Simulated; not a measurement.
Structure: an 18-atom cell of CsNbWO6 (Imma) from a materials database, at its r2SCAN minimum. Space group Imma (No. 74), orthorhombic; conventional cell a = 7.311 Å, b = 7.384 Å, c = 10.416 Å, 15.62 Å³ an atom. Cs is surrounded by 18 O at 3.23–3.75 Å; Nb is surrounded by 6 O at 1.96–1.99 Å; W is surrounded by 6 O at 1.90–1.92 Å; O is surrounded by 2 W at 1.92 Å and 3 Cs at 3.33–3.75 Å; O is surrounded by 2 Nb at 1.96 Å and 3 Cs at 3.23–3.72 Å; O is surrounded by 1 W at 1.90 Å and 1 Nb at 1.99 Å and 3 Cs at 3.27–3.74 Å.

```cif
data_structure
_symmetry_space_group_name_H-M 'Imma'
_symmetry_Int_Tables_number 74
_cell_length_a 7.3110
_cell_length_b 7.3838
_cell_length_c 10.4161
_cell_angle_alpha 90.000
_cell_angle_beta 90.000
_cell_angle_gamma 90.000
_cell_volume 562.29
loop_
_atom_site_label
_atom_site_type_symbol
_atom_site_symmetry_multiplicity
_atom_site_Wyckoff_symbol
_atom_site_fract_x
_atom_site_fract_y
_atom_site_fract_z
_atom_site_occupancy
Cs1 Cs 4 e 0.00000 0.75000 0.87256 1
Nb1 Nb 4 b 0.50000 0.50000 0.00000 1
W1 W 4 d 0.75000 0.25000 0.75000 1
O1 O 4 e 0.00000 0.25000 0.80747 1
O2 O 4 e 0.50000 0.75000 0.93732 1
O3 O 16 j 0.68947 0.93116 0.12769 1
```

The questions ask for values computed with an electronic-structure code on this geometry. Non-magnetic throughout; all numbers are computed.

Given (6×6×6 mesh): r2SCAN gives an indirect gap of 3.14 eV, from k = (1/3, -0.344, 0.344) to Γ; the least direct gap is 3.39 eV at Y₀.

Task: What does PBE give for the gap (6×6×6 mesh)?

Result: The PBE gap is indirect, 2.84 eV (Γ–Y₀ (0.90 of the way from Γ) to Γ), below the direct gap of 3.08 eV at k = (0, 1/3, 1/3). The gap differs by -0.30 eV from r2SCAN's.

Task: What does PBE+SOC give for the gap (6×6×6 mesh)?

Result: With PBE+SOC the valence top lies at k = (1/3, -0.344, 0.344) and the conduction bottom at Γ, 2.72 eV higher; the smallest vertical gap, at k = (1/3, -0.344, 0.344), is 3.00 eV. Spin-orbit coupling itself accounts for -0.12 eV. The gap differs by -0.42 eV from r2SCAN's.

Task: Estimate the gap with HSE06 on 4×4×4.

Result: With HSE06 the valence top lies at k = (1/3, -0.344, 0.344) and the conduction bottom at Γ, 4.08 eV higher; the smallest vertical gap, at Y₀, is 4.35 eV. The gap differs by +0.94 eV from r2SCAN's.

Task: Estimate the gap with PBE0 on 4×4×4.

Result: The PBE0 gap is indirect, 4.83 eV (k = (1/3, -0.344, 0.344) to Γ), below the direct gap of 5.10 eV at Y₀. The gap differs by +1.69 eV from r2SCAN's.

Task: What do these levels agree on?

Result: r2SCAN covers 24 % of the step from PBE to HSE06. Spin-orbit coupling moves the least or the direct gap by up to 0.12 eV, so it has to be included where a tenth of an eV counts. All these functionals give a gap of the same kind, indirect.

Only the levels marked +SOC include spin-orbit coupling.

Where an edge lies off the special points, it is a point of the mesh or the k point where a search put PBE's edge or least direct gap, reused for the other functionals, whose own edges may lie a little apart.

Coordinates of k points refer to the reciprocal vectors of the primitive cell of the runs.

Timing: 7 timed runs behind this (inputs of 18 atoms) took 32 s to 4.9 min of wall time each (median 46 s), on one NVIDIA H100 GPU, with 4 threads of AMD EPYC 7R13 (Zen 3). Of these: PBE relaxation, 42 s; r2SCAN single point, 43 s; PBE band structure, 46 s; r2SCAN relaxation, 63 s; PBE0 single point, 3.3 min; HSE06 single point, 4.9 min. The times give a sense of scale, and aren't a controlled comparison. The hosts were shared with other jobs. The program was a development build.
